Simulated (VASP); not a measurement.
The system is HgS.

```
CELL_PARAMETERS angstrom
0.00000 2.92585 2.92585
2.92585 0.00000 2.92585
2.92585 2.92585 0.00000
ATOMIC_POSITIONS crystal
Hg 0.00000 0.00000 0.00000
S 0.75000 0.75000 0.75000
```

Measurements of this composition are mostly on another form, of space group No. 152.

Base run:

* Program: VASP 6.6.1
* Functional: r2SCAN
* Potentials or basis: VASP PAW PBE potentials, release 64 (Hg, S)
* Cutoff: 520 eV
* k mesh: 8 × 8 × 8
* Occupations: fermi-dirac, width 0.05 eV
* Spin: no spin polarisation

Its results: pressure 2.8 GPa.

Problem. The run is repeated on the same cell with these changes: functional from r2SCAN to SCAN0; k mesh from 8 × 8 × 8 to 4 × 4 × 4. What comes out?

Solution. Pressure 1.0 GPa.

Several settings changed at once, so the effect can't be laid on one alone.

Caveats: some runs use coarse meshes; the PAW data sets were made with another functional, which shifts forces and pressure a little.

Time and hardware: of two timed runs behind this (inputs of 2 atoms), the shorter needed 2.2 min of wall time and the longer 19 min, on one MPI rank of AMD EPYC 9R45 (Zen 5) or Intel Xeon 6975P-C (Granite Rapids). The hosts were shared, so the times are rough.
